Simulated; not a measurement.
InBi: what symmetry allows forces and stress to be

```
In Bi
1.0
     0.40602    3.46160    3.46160
     3.46160    0.40602    3.46160
     3.46160    3.46160    0.40602
In Bi
1 1
Direct
  0.97867 0.97867 0.97867
  0.27133 0.27133 0.27133
```

Level of theory: DFT PBE, scalar-relativistic, plane waves, PAW.

Cutoff 420 eV; k points 12×12×12 on the computed 2-atom cell (Γ-centred); Gaussian smearing, width 0.10 eV; no spin polarisation.

This distorted cell has space group R3m, with 6 operations.

Q: Without a calculation: in which directions can each atom feel a force?

A: A force must be left unchanged by every operation that keeps its atom in place, so it lies in the space that those operations leave fixed. Atoms that the group maps onto each other feel forces of one size.
```
atom site symmetry operations at the site equivalent to atom allowed force (Cartesian)
 In1             3m                       6                   1   along (0.58, 0.58, 0.58)
 Bi2             3m                       6                   2   along (0.58, 0.58, 0.58)
```

That leaves 2 independent force components of 6, tied by 1 condition that the forces sum to zero, so 1 remains. A relaxation in this cell that keeps the symmetry moves the atoms in these directions alone.

Q: And the stress tensor?

A: It must be invariant under the point group, which leaves 2 independent components: xx = yy, xx = zz, yy = zz, yz = xz, yz = xy, xz = xy.

Q: Do the computed values obey this?

A: Yes. Forces (eV/Å):
```
In1  1.255  1.255  1.255
Bi2 -1.255 -1.255 -1.255
```

Stress (GPa, compression positive, xx yy zz yz xz xy): 18.46 18.46 18.46 -8.80 -8.80 -8.80. The program imposes the same operations on density, forces and stress, so this confirms the analysis and is no independent test of the calculation.

Spin–orbit coupling is left out, which can shift energies with elements as heavy as these.

The PBE single point behind this (2 atoms in its input) took 51 s on one thread (processor not recorded). The command was `dft run input.yaml --threads 1 --pin off --max-ram 1331MiB --backend cpu --events-out ev --progress --plain --runs-dir out`. The program was a development build.
